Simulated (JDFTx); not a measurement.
# AgAu (P-6m2) in JDFTx: convergence with smearing width

Aim: find how far smearing width must go before the results for AgAu settle, at PBEsol. This setting moves, with any that are tied to it; all else stays.

Program: JDFTx 1.7.0 (patched build). These are calculated values, not measurements. Logs are shortened: lines on timing, memory, paths and dates and some standing lists are left out, and cuts for length are marked. The log counts tension as positive stress, the text compression.

### Step 1. Starting point

The structure is hexagonal, space group P-6m2 (No. 187). The conventional cell has a = 2.935 Å, b = 2.935 Å, c = 4.697 Å, α = 90.00°, β = 90.00°, γ = 120.00°. Au (site symmetry -6m2) has 6 Ag at 2.90 Å and 6 Au at 2.94 Å as nearest neighbours. Around Ag (site symmetry -6m2) lie 6 Au at 2.90 Å and 6 Ag at 2.94 Å.

The cell comes from a database or a generator and needn't be the stable form of this composition.

### Step 2. With smearing width 0.3 eV

Contents of AgAu.in:

```
lattice \
    5.5466609953    -2.7733304977     0.0000000000 \
    0.0000000000     4.8035493281     0.0000000000 \
    0.0000000000     0.0000000000     8.8758641779
coords-type Lattice
ion Au     0.6666666667     0.3333333333     0.0000000000 1
ion Ag     0.0000000000     0.0000000000     0.5000000000 1

ion-species pseudo/Au.upf
ion-species pseudo/Ag.upf
elec-cutoff 41 328
elec-ex-corr gga-PBEsol
kpoint-folding 10 10 6
elec-smearing Cold 0.0055123983
elec-n-bands 26
electronic-SCF nIterations 100 energyDiffThreshold 1e-09
electronic-minimize nIterations 30 energyDiffThreshold 1e-7
forces-output-coords Cartesian

dump-name run.$VAR
dump End Ecomponents EigStats BandEigs Kpoints Forces Stress
```

Potentials or basis: PseudoDojo-SR-PBEsol-0.4-stringent with smoothed tails.

Run with:

```console
$ jdftx -c 1 -i AgAu.in -o AgAu.out
```

The program printed:

```text
*************** JDFTx 1.7.0 (patched build) ***************

Input parsed successfully to the following command list (including defaults):

basis kpoint-dependent
coords-type Lattice
core-overlap-check vector
coulomb-interaction Periodic
davidson-band-ratio 1.1
dump End Forces BandEigs EigStats Ecomponents Stress Kpoints
dump-name run.$VAR
elec-cutoff 41 328
elec-eigen-algo Davidson
elec-ex-corr gga-PBEsol
elec-n-bands 26 1
elec-smearing Cold 0.0055124
electronic-minimize  \
	dirUpdateScheme      FletcherReeves \
	linminMethod         DirUpdateRecommended \
	nIterations          30 \
	history              15 \
	knormThreshold       0 \
	maxThreshold         no \
	energyDiffThreshold  1e-07 \
	nEnergyDiff          2 \
	convergeAll          no \
	alphaTstart          1 \
	alphaTmin            1e-10 \
	updateTestStepSize   yes \
	alphaTreduceFactor   0.1 \
	alphaTincreaseFactor 3 \
	nAlphaAdjustMax      3 \
	wolfeEnergy          0.0001 \
	wolfeGradient        0.9 \
	abortOnFailedStep    no \
	fdTest               no
electronic-scf  \
	nIterations	100 \
	energyDiffThreshold	1e-09 \
	residualThreshold	1e-07 \
	mixFraction	0.5 \
	qMetric	0.8 \
	history	10 \
	nEigSteps	2 \
	eigDiffThreshold	1e-08 \
	mixedVariable	Density \
	qKerker	0.8 \
	qKappa	-1 \
	verbose	no \
	mixFractionMag	1.5
exchange-regularization WignerSeitzTruncated
fluid None
fluid-ex-corr lda-TF lda-PZ
fluid-gummel-loop 10 1.000000e-05
fluid-minimize  \
	dirUpdateScheme      PolakRibiere \
	linminMethod         DirUpdateRecommended \
	nIterations          100 \
	history              15 \
	knormThreshold       0 \
	maxThreshold         no \
	energyDiffThreshold  0 \
	nEnergyDiff          2 \
	convergeAll          no \
	alphaTstart          1 \
	alphaTmin            1e-10 \
	updateTestStepSize   yes \
	alphaTreduceFactor   0.1 \
	alphaTincreaseFactor 3 \
	nAlphaAdjustMax      3 \
	wolfeEnergy          0.0001 \
	wolfeGradient        0.9 \
	abortOnFailedStep    no \
	fdTest               no
fluid-solvent H2O 55.338 ScalarEOS \
	epsBulk 78.4 \
	pMol 0.92466 \
	epsInf 1.77 \
	Pvap 1.06736e-10 \
	sigmaBulk 4.62e-05 \
	Rvdw 2.61727 \
	Res 1.42 \
	tauNuc 343133 \
	poleEl 15 7 1
forces-output-coords Cartesian
ion Au   0.666666666700000   0.333333333300000   0.000000000000000 1
[... 104 lines left out ...]

Reading pseudopotential file 'pseudo/Au.upf':
  'Au' pseudopotential, 'PBESOL' functional
  Generated using ONCVPSP code by D. R. Hamann
  19 valence electrons, 4 orbitals, 7 projectors, 1001 radial grid points, with lMax = 3
    5S    l: 0   occupation:  2.0   eigenvalue: -3.985004
    5P    l: 1   occupation:  6.0   eigenvalue: -2.197789
    5D    l: 2   occupation: 10.0   eigenvalue: -0.253637
    6S    l: 0   occupation:  1.0   eigenvalue: -0.213166
  Core radius for overlap checks: 1.57 bohrs.

Reading pseudopotential file 'pseudo/Ag.upf':
  'Ag' pseudopotential, 'PBESOL' functional
  Generated using ONCVPSP code by D. R. Hamann
  19 valence electrons, 4 orbitals, 6 projectors, 1001 radial grid points, with lMax = 2
    4S    l: 0   occupation:  2.0   eigenvalue: -3.490036
    4P    l: 1   occupation:  6.0   eigenvalue: -2.150336
    4D    l: 2   occupation: 10.0   eigenvalue: -0.273895
    5S    l: 0   occupation:  1.0   eigenvalue: -0.162475
  Core radius for overlap checks: 1.53 bohrs.

Initialized 2 species with 2 total atoms.

Folded 1 k-points by 10x10x6 to 600 k-points.

---------- Setting up k-points, bands, fillings ----------
Adding inversion symmetry to k-mesh for non-inversion-symmetric unit cell.
Reduced to 56 k-points under symmetry.
Computing the number of bands and number of electrons
Calculating initial fillings.
nElectrons:  38.000000   nBands: 26   nStates: 56

----- Setting up reduced wavefunction bases (one per k-point) -----
average nbasis = 2965.255 , ideal nbasis = 2965.339

---------- Setting up ewald sum ----------
Optimum gaussian width for ewald sums = 2.197893 bohr.
Real space sum over 1521 unit cells with max indices [  6  6  4  ]
Reciprocal space sum over 2057 terms with max indices [  5  5  8  ]

---------- Allocating electronic variables ----------
Initializing wave functions:  linear combination of atomic orbitals
Note: number of bands (26) exceeds available atomic orbitals (20)
Au pseudo-atom occupations:   s ( 2 1 )  p ( 6 )  d ( 10 )
Ag pseudo-atom occupations:   s ( 2 1 )  p ( 6 )  d ( 10 )
	FillingsUpdate:  mu: +0.668307567  nElectrons: 38.000000
LCAOMinimize: Iter:   0  F: -285.3094442875203640  |grad|_K:  1.028e-03  alpha:  1.000e+00
	FillingsUpdate:  mu: +0.682977019  nElectrons: 38.000000
LCAOMinimize: Iter:   1  F: -285.3194345522369417  |grad|_K:  2.260e-04  alpha:  5.419e-01  linmin:  2.800e-02  cgtest: -1.806e-01
	FillingsUpdate:  mu: +0.682114480  nElectrons: 38.000000
[... 5 lines of inner loops ...]
LCAOMinimize: Iter:   4  F: -285.3197455446865547  |grad|_K:  1.768e-06  alpha:  3.773e-01  linmin:  2.252e-04  cgtest:  1.039e-02
	FillingsUpdate:  mu: +0.681549603  nElectrons: 38.000000
LCAOMinimize: Iter:   5  F: -285.3197455927724491  |grad|_K:  2.615e-07  alpha:  8.134e-01  linmin:  2.704e-04  cgtest: -2.176e-03
LCAOMinimize: Converged (|Delta F|<1.000000e-06 for 2 iters).

-------- Electronic minimization -----------
Will mix electronic density at each iteration.
	FillingsUpdate:  mu: +0.681549603  nElectrons: 38.000000
	FillingsUpdate:  mu: +0.666844719  nElectrons: 38.000000
SCF: Cycle:  0   F: -285.359655969041683   dF: -3.991e-02   |Residual|: 2.900e-02   |deigs|: 7.947e-02
	FillingsUpdate:  mu: +0.665212708  nElectrons: 38.000000
SCF: Cycle:  1   F: -285.360227510323625   dF: -5.715e-04   |Residual|: 1.500e-02   |deigs|: 5.586e-03
	FillingsUpdate:  mu: +0.664823731  nElectrons: 38.000000
SCF: Cycle:  2   F: -285.360249022283824   dF: -2.151e-05   |Residual|: 2.934e-03   |deigs|: 1.046e-03
	FillingsUpdate:  mu: +0.664613562  nElectrons: 38.000000
SCF: Cycle:  3   F: -285.360254882095262   dF: -5.860e-06   |Residual|: 1.099e-03   |deigs|: 3.836e-04
	FillingsUpdate:  mu: +0.664590312  nElectrons: 38.000000
SCF: Cycle:  4   F: -285.360255143839709   dF: -2.617e-07   |Residual|: 2.723e-04   |deigs|: 1.539e-04
	FillingsUpdate:  mu: +0.664589660  nElectrons: 38.000000
SCF: Cycle:  5   F: -285.360255193149101   dF: -4.931e-08   |Residual|: 8.151e-05   |deigs|: 9.871e-05
	FillingsUpdate:  mu: +0.664596563  nElectrons: 38.000000
SCF: Cycle:  6   F: -285.360255206864736   dF: -1.372e-08   |Residual|: 3.958e-05   |deigs|: 9.695e-05
	FillingsUpdate:  mu: +0.664594377  nElectrons: 38.000000
SCF: Cycle:  7   F: -285.360255210682737   dF: -3.818e-09   |Residual|: 9.128e-06   |deigs|: 1.012e-04
	FillingsUpdate:  mu: +0.664594606  nElectrons: 38.000000
SCF: Cycle:  8   F: -285.360255211758044   dF: -1.075e-09   |Residual|: 3.715e-06   |deigs|: 1.586e-04
	FillingsUpdate:  mu: +0.664594653  nElectrons: 38.000000
SCF: Cycle:  9   F: -285.360255212282709   dF: -5.247e-10   |Residual|: 6.370e-06   |deigs|: 1.769e-04
	FillingsUpdate:  mu: +0.664594624  nElectrons: 38.000000
SCF: Cycle: 10   F: -285.360255212379570   dF: -9.686e-11   |Residual|: 1.854e-06   |deigs|: 1.061e-04
SCF: Converged (|Delta E|<1.000000e-09 for 2 iters).

Setting wave functions to eigenvectors of Hamiltonian

# Stress tensor in Cartesian coordinates [Eh/a0^3]:
[  0.000197557            0            0  ]
[            0  0.000197557            0  ]
[            0            0  0.000126722  ]

# Ionic positions in lattice coordinates:
ion Au   0.666666666683333   0.333333333316667   0.000000000000000 1
ion Ag   0.000000000016667  -0.000000000016667   0.500000000000000 1

# Forces in Cartesian coordinates:
force Au  -0.000000000000000   0.000000000000000   0.000000000000000 1
force Ag  -0.000000000000000  -0.000000000000000   0.000000000000000 1

# Energy components:
   Eewald =     -212.4106600505155598
       EH =       62.5585868707811628
     Eloc =     -200.0642584554594805
      Enl =        0.3332594711021437
      Exc =      -48.1157417319489795
 Exc_core =       16.9610308377210757
       KE =       95.3775597870600080
-------------------------------------
     Etot =     -285.3602232712595423
       TS =        0.0000319411200433
-------------------------------------
        F =     -285.3602552123795704

IonicMinimize: Iter:   0  F: -285.360255212379570  |grad|_K:        nan
IonicMinimize: None of the convergence criteria satisfied after 0 iterations.

#--- Lowdin population analysis ---
# oxidation-state Au +0.110
# oxidation-state Ag +0.158

Dumping 'run.eigStats' ...
	eMin: -3.210727 at state 0 ( [ +0.000000 +0.000000 +0.000000 ] spin 0 )
	HOMO: +0.662706 at state 14 ( [ +0.000000 +0.300000 +0.333333 ] spin 0 )
	mu  : +0.664595
	LUMO: +0.665898 at state 38 ( [ +0.100000 +0.400000 +0.333333 ] spin 0 )
	eMax: +1.336531 at state 4 ( [ +0.000000 +0.100000 +0.000000 ] spin 0 )
	HOMO-LUMO gap: +0.003192
	Optical gap  : +0.067183 at state 21 ( [ +0.000000 +0.500000 +0.166667 ] spin 0 )
Done!
```

Run time: 97 s. Hardware: 1 thread of Arm Neoverse V2, shared host; peak memory 0.23 GiB.

What came out:

| Item | Value |
| --- | --- |
| Free energy | -7765.0481 eV |
| Pressure | -5.1 GPa |
| Band gap on the k mesh | none (metal or under the smearing width) |

### Step 3. With smearing width 0.2 eV

Changes to AgAu.in since step 2:

```diff
@@ -13,3 +13,3 @@
 kpoint-folding 10 10 6
-elec-smearing Cold 0.0055123983
+elec-smearing Cold 0.0036749322
 elec-n-bands 26
```

Potentials or basis: PseudoDojo-SR-PBEsol-0.4-stringent with smoothed tails.

Run with:

```console
$ jdftx -c 1 -i AgAu.in -o AgAu.out
```

Run time: 94 s. Hardware: 1 thread of Arm Neoverse V2, shared host; peak memory 0.23 GiB.

What came out:

```
Free energy            : -7765.0487 eV
Pressure               : -5.1 GPa
Band gap on the k mesh : none (metal or under the smearing width)
```

### Step 4. With smearing width 0.15 eV

Changes to AgAu.in since step 3:

```diff
@@ -13,3 +13,3 @@
 kpoint-folding 10 10 6
-elec-smearing Cold 0.0036749322
+elec-smearing Cold 0.0027561992
 elec-n-bands 26
```

Run with:

```console
$ jdftx -c 1 -i AgAu.in -o AgAu.out
```

Run time: 94 s. Hardware: 1 thread of Arm Neoverse V2, shared host; peak memory 0.23 GiB.

Results:

```
Free energy            : -7765.0492 eV
Pressure               : -5.1 GPa
Band gap on the k mesh : none (metal or under the smearing width)
```

### Step 5. With smearing width 0.1 eV

Changes to AgAu.in since step 4:

```diff
@@ -13,3 +13,3 @@
 kpoint-folding 10 10 6
-elec-smearing Cold 0.0027561992
+elec-smearing Cold 0.0018374661
 elec-n-bands 26
```

Run with:

```console
$ jdftx -c 1 -i AgAu.in -o AgAu.out
```

Run time: 97 s. Hardware: 1 thread of Arm Neoverse V2, shared host; peak memory 0.23 GiB.

What came out:

- Free energy: -7765.0488 eV
- Pressure: -5.1 GPa
- Band gap on the k mesh: none (metal or under the smearing width)

### Step 6. With smearing width 0.05 eV

Changes to AgAu.in since step 5:

```diff
@@ -13,3 +13,3 @@
 kpoint-folding 10 10 6
-elec-smearing Cold 0.0018374661
+elec-smearing Cold 0.00091873305
 elec-n-bands 26
```

Potentials or basis: PseudoDojo-SR-PBEsol-0.4-stringent with smoothed tails.

Run with:

```console
$ jdftx -c 1 -i AgAu.in -o AgAu.out
```

Run time: 100 s. Hardware: 1 thread of Arm Neoverse V2, shared host; peak memory 0.23 GiB.

Results (log left out):

```yaml
Free_energy: -7765.0479 eV
Pressure: -5.1 GPa
Band_gap_on_the_k_mesh: none (metal or under the smearing width)
```

### Step 7. With smearing width 0.025 eV

Changes to AgAu.in since step 6:

```diff
@@ -13,3 +13,3 @@
 kpoint-folding 10 10 6
-elec-smearing Cold 0.00091873305
+elec-smearing Cold 0.00045936653
 elec-n-bands 26
```

Run with:

```console
$ jdftx -c 1 -i AgAu.in -o AgAu.out
```

Wall time 1.7 min (1 thread of Arm Neoverse V2, shared host); peak memory 0.23 GiB.

It converged, with:

```yaml
Free_energy: -7765.0475 eV
Pressure: -5.1 GPa
Band_gap_on_the_k_mesh: none (metal or under the smearing width)
```

### Step 8. With smearing width 0.01 eV

Changes to AgAu.in since step 7:

```diff
@@ -13,3 +13,3 @@
 kpoint-folding 10 10 6
-elec-smearing Cold 0.00045936653
+elec-smearing Cold 0.00018374661
 elec-n-bands 26
```

Run with:

```console
$ jdftx -c 1 -i AgAu.in -o AgAu.out
```

Run time: 100 s. Hardware: 1 thread of Arm Neoverse V2, shared host; peak memory 0.23 GiB.

It converged, with:

```yaml
Free_energy: -7765.0473 eV
Pressure: -5.1 GPa
Band_gap_on_the_k_mesh: none (metal or under the smearing width)
```

### Step 9. Result

```tsv
smearing width	energy less the tightest run, at zero smearing (meV/atom)	pressure (GPa)	SCF cycles	CPU time (s)	peak memory (GiB)
0.3 eV	-0.40	-5.12	11	97	0.23
0.2 eV	-0.67	-5.07	11	94	0.23
0.15 eV	-0.92	-5.09	11	94	0.23
0.1 eV	-0.75	-5.11	11	97	0.23
0.05 eV	-0.30	-5.10	11	100	0.23
0.025 eV	-0.10	-5.11	11	100	0.23
0.01 eV	0.00	-5.11	11	100	0.23
```

Against the tightest run, the energy stays within 1 meV/atom from 0.3 eV on; the pressure stays within 0.1 GPa from 0.3 eV on. Narrower smearing needs a denser k mesh, so at a fixed mesh the narrowest width isn't the most accurate. The tightest run that finished is the yardstick and may itself not be fully converged.
